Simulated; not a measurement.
## CrAgO₂

Level of theory: DFT, PBE+U (U_eff = 3.7 eV on Cr 3d), scalar-relativistic, collinear spin; plane waves to 420 eV with PAW datasets, Γ-centred 10×10×10 mesh, 0.05 eV Gaussian smearing. The datasets are the program's generated set soft_2.

```xyz
4
Lattice="1.5257 0.8809 6.1998 -1.5257 0.8809 6.1998 0.0000 -1.7617 6.1998" Properties=species:S:1:pos:R:3 pbc="T T T"
Cr    0.0000    0.0000    9.2997
Ag    0.0000    0.0000    0.0000
O     0.0000    0.0000    2.1082
O     0.0000    0.0000   16.4911
```

The chain of runs began from a cell as deposited in COD, expanded in volume.

The geometry is fixed. Moments are started on Cr in several ways. q is the propagation vector of an order in a doubled cell, in units of this cell's reciprocal vectors; doubled cells take an equivalent mesh or are counted from a ferromagnetic run in the same cell, unless said otherwise. Energies count from the first row, the state in which the cell was relaxed.

The starts:
- ferromagnetic
- no spin polarisation
- antiparallel, q = (0, 0, 1/2)
- antiparallel, q = (0, 1/2, 1/2)
- antiparallel, q = (1/2, 1/2, 1/2)

Problem. Which start ends lowest?

Solution. Lowest: antiparallel, q = (1/2, 1/2, 1/2), though «ferromagnetic» lies within 0.5 meV/atom, too near to part.

| start | largest typed moment (μB) | ΔE (meV/atom) | gap on the mesh (eV) | P (GPa) | final spin moments (μB) |
| --- | --- | --- | --- | --- | --- |
| ferromagnetic | 2.79* | 0.0 | 1.66 | 0.0 | Cr 2.53; O -0.05 |
| no spin polarisation | 0.00 | 854.0 | metal | -4.7 | none |
| antiparallel, q = (0, 0, 1/2) | 3.00* | 3.3 | 1.97 | -0.1 | Cr 2.50, -2.50 |
| antiparallel, q = (0, 1/2, 1/2) | 3.00* | 3.3 | 1.94 | -0.1 | Cr 2.50, -2.50 |
| antiparallel, q = (1/2, 1/2, 1/2) | 3.00* | -0.5 | 1.99 | 0.0 | Cr 2.53, -2.53; O 0.06, -0.06 |

A star marks runs that didn't start from the typed moments alone: they went on from the state of an earlier run.

The program noted a lower state or an instability beside: antiparallel, q = (0, 0, 1/2); antiparallel, q = (0, 1/2, 1/2). The lower rows of the table may be what it saw.

The atoms aren't at rest in: no spin polarisation (forces up to 0.38 eV/Å); antiparallel, q = (0, 0, 1/2) (forces up to 0.10 eV/Å); antiparallel, q = (0, 1/2, 1/2) (forces up to 0.10 eV/Å), so relaxing would lower these rows.

The row without spin polarisation prices the pairing of the open shell's electrons, in one of several fillings that the shell can take under U, not a magnetic ordering energy.

Only orders that fit these small cells were tried, so the real crystal's order may be another.

With a Hubbard U or exact exchange the result depends on the state in which the open shell ends, and a lower one can't be excluded. Site moments are of spin, integrated over atomic spheres.

Cost: 7 of the runs behind this (inputs of 4 to 8 atoms) took 5 to 32 s of wall time each (median 20 s), on 4 threads of Arm Neoverse V1. Of these: PBE+U single point (5 runs, 4 to 8 atoms), 5 to 32 s each; PBE+U fixed-volume relaxation (4 atoms), 20 s. Launch command: `dft run input.yaml --threads 4 --pin off --max-ram 7168MiB --backend cpu --events-out ev --progress --plain --runs-dir out`. The times give a sense of scale, and aren't a controlled comparison. The hosts were shared, so the times are rough. The program was a development build.
